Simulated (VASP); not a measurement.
# SiC, bands with their orbital characters: which settings are enough?

SiC, F-43m (no. 216), 2 atoms in the cell. R2SCAN, projected bands; PAW potentials Si, C (PBE set). VASP 6.6.1.

Wanted: smallest gap over path and mesh within 0.01 eV; orbital make-up of the valence top within 0.02; orbital make-up of the conduction bottom within 0.02.

POSCAR:
```
SiC
1.0
    0.0000000000      2.1790000000      2.1790000000
    2.1790000000      0.0000000000      2.1790000000
    2.1790000000      2.1790000000      0.0000000000
Si C
1 1
Direct
    0.0000000000      0.0000000000      0.0000000000
    0.7500000000      0.7500000000      0.7500000000
```

The series start from Cutoff ENCUT (eV): 500; k mesh: 8 × 8 × 8; PREC: Accurate; Solver at the extra k points: default. Each series keeps the choices made before it, and each single choice may use up half of a tolerance.

## Cutoff ENCUT (eV)

| Cutoff ENCUT (eV) | Smallest gap over path and mesh (eV) | Orbital make-up of the valence top, largest deviation | Orbital make-up of the conduction bottom, largest deviation | Time (s) |
|---|---|---|---|---|
| 300 | 1.724 | 0.001 | 0.002 | 8.8 |
| 400 | 1.719 | 0.001 | 0.001 | 11 |
| 500 | 1.724 | 0.000 | 0.003 | 12 |
| 700 (reference) | 1.727 | 0.000 | 0.000 | 26 |

Chosen: 500, the loosest value from which every tighter one stays within half of the tolerance.

## k mesh

| k mesh | Smallest gap over path and mesh (eV) | Orbital make-up of the valence top, largest deviation | Orbital make-up of the conduction bottom, largest deviation | Time (s) |
|---|---|---|---|---|
| 4 × 4 × 4 | 1.685 | 0.000 | 0.000 | 8.4 |
| 6 × 6 × 6 | 1.720 | 0.000 | 0.000 | 9.5 |
| 8 × 8 × 8 | 1.724 | 0.001 | 0.000 | 12 |
| 11 × 11 × 11 (reference) | 1.725 | 0.000 | 0.000 | 15 |

Chosen: 6 × 6 × 6.

## PREC

| PREC | Smallest gap over path and mesh (eV) | Orbital make-up of the valence top, largest deviation | Orbital make-up of the conduction bottom, largest deviation | Time (s) |
|---|---|---|---|---|
| Accurate | 1.720 | 0.000 | 0.000 | 9.5 |
| Normal | 1.720 | 0.001 | 0.000 | 7.6 |
| Single | 1.720 | 0.000 | 0.000 | 7.9 |

Chosen: Accurate; no other choice that stays within half of the tolerance saves 30 % of the time.

## Solver at the extra k points

| Solver at the extra k points | Smallest gap over path and mesh (eV) | Orbital make-up of the valence top, largest deviation | Orbital make-up of the conduction bottom, largest deviation | Time (s) |
|---|---|---|---|---|
| default | 1.720 | 0.000 | 0.000 | 9.5 |
| KPOINTS_OPT_MODE 2 | 1.720 | 0.000 | 0.000 | 23 |
| KPOINTS_OPT_NKBATCH 4 | 1.720 | 0.000 | 0.000 | 9.2 |

Chosen: default.

## All choices together

| Input | Smallest gap over path and mesh (eV) | Orbital make-up of the valence top, largest deviation | Orbital make-up of the conduction bottom, largest deviation | Time (s) |
|---|---|---|---|---|
| program defaults, k points 0.5 per Å apart (naive) | 1.705 | 0.001 | 0.003 | 2.3 |
| chosen settings | 1.720 | 0.000 | 0.003 | 9.5 |
| reference settings throughout | 1.727 | 0.000 | 0.000 | 35 |

The tolerance is met.

## The input

INCAR:
```
PREC = Accurate
ENCUT = 500
EDIFF = 1E-6
ISMEAR = 0
SIGMA = 0.02
LASPH = True
LREAL = False
ALGO = Normal
NELM = 120
LWAVE = False
LCHARG = False
NBANDS = 11
KPAR = 2
METAGGA = R2SCAN
LMIXTAU = True
LORBIT = 11
```

KPOINTS:
```
Automatic mesh
0
Gamma
  6 6 6
  0 0 0
```

KPOINTS_OPT:
```
path GXWKGLUWLK,UX
10
line-mode
reciprocal
 0.0000000000  0.0000000000  0.0000000000  G
 0.5000000000  0.0000000000  0.5000000000  X

 0.5000000000  0.0000000000  0.5000000000  X
 0.5000000000  0.2500000000  0.7500000000  W

 0.5000000000  0.2500000000  0.7500000000  W
 0.3750000000  0.3750000000  0.7500000000  K

 0.3750000000  0.3750000000  0.7500000000  K
 0.0000000000  0.0000000000  0.0000000000  G

 0.0000000000  0.0000000000  0.0000000000  G
 0.5000000000  0.5000000000  0.5000000000  L

 0.5000000000  0.5000000000  0.5000000000  L
 0.6250000000  0.2500000000  0.6250000000  U

 0.6250000000  0.2500000000  0.6250000000  U
 0.5000000000  0.2500000000  0.7500000000  W

 0.5000000000  0.2500000000  0.7500000000  W
 0.5000000000  0.5000000000  0.5000000000  L

 0.5000000000  0.5000000000  0.5000000000  L
 0.3750000000  0.3750000000  0.7500000000  K

 0.6250000000  0.2500000000  0.6250000000  U
 0.5000000000  0.0000000000  0.5000000000  X
```

Commands:
```
cat potpaw_PBE.64/Si/POTCAR potpaw_PBE.64/C/POTCAR > POTCAR
mpirun -np 2 vasp_std > vasp.out
```

The chosen input took VASP 6.6.1 9.5 s on 2 cores (Intel Xeon 6975P-C (Granite Rapids)), a shared host.

## An input that fails: the extra k points are switched off

It ends without the result that was asked for.

Changes against the starting input:
```
+ LKPOINTS_OPT = False
```
